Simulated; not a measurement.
A 3-atom cell of CdF₂ started from a crystallographic database, relaxed with r2SCAN+rVV10: space group Fm-3m (No. 225), cubic; a = 5.365 Å in the conventional setting, 12.87 Å³ an atom. Around Cd lie 8 F at 2.32 Å; around F lie 4 Cd at 2.32 Å. The primitive cell holds 3 atoms in 38.61 Å³. Non-magnetic throughout; all numbers are computed.

Computed values: PBE gives a gap of 3.15 eV and PBE0 (25 % exact exchange) 6.01 eV; one over PBE's mean ε∞ is 0.351. HSE06+SOC (4×4×4) gives a least gap of 5.25 eV and a least direct gap of 5.74 eV. In PBE's bands the lowest conduction level rises by 0.133 eV from Γ to the point 0.1171 1/Å along Γ–X; the direct gap at Γ is 3.63 eV. r2SCAN's ε∞ is 2.65.

**Question.** Taking the gap as linear in the share of unscreened exchange, estimate the gap of the hybrid whose share is 1/ε∞.

**Answer.** The slope is (6.01 − 3.15)/0.25 = 11.44 eV per unit share, so E_g ≈ 3.15 + 11.44 × 0.351 = 7.17 eV. The run with that share gives 7.22 eV (6×6×6 mesh), +0.05 eV from the straight line.

**Question.** At what wavelength does absorption set in by HSE06+SOC, excitons left aside?

**Answer.** λ = 1239.84 eV nm/E: 236 nm for the least gap, where it needs phonons and is weak, and 216 nm for direct transitions. That lies in the ultraviolet, so by this gap the crystal is transparent to visible light.

**Question.** Estimate the electron mass at Γ from the rise of PBE's conduction level.

**Answer.** A parabola gives m*/mₑ = (ħ²/2mₑ) k²/ΔE = 3.810 × 0.1171²/0.133 = 0.393. The band flattens away from Γ; with E(1 + E/E_g) = ħ²k²/2m* the mass at the edge is 0.393/(1 + 0.133/3.63) = 0.379 (1/E_g is only a rough value for the bending). It is PBE's mass, and a gap that is too small makes it too light.

**Question.** What refractive index and reflectivity at normal incidence follow, below the gap and above the phonons?

**Answer.** n = √2.65 = 1.628; R = ((n − 1)/(n + 1))² = (0.628/2.628)² = 5.7 % a face.

Only the levels marked +SOC include spin-orbit coupling.

The meshes of the hybrids are coarse, so their gaps aren't converged to the digits shown.

Run times: 9 timed runs behind this (inputs of 3 atoms) took 1.8 to 98 s of wall time each (median 35 s), on 2 threads (processor not recorded). For example: PBE band structure, 2.5 s; r2SCAN+rVV10 relaxation, 18 s; PBE0 single point, 71 s. Launch command: `dft run input.yaml --threads 2 --pin off --max-ram 2211MiB --backend cpu --events-out ev --progress --plain --runs-dir out`. The times give a sense of scale, and aren't a controlled comparison. The program was a development build.
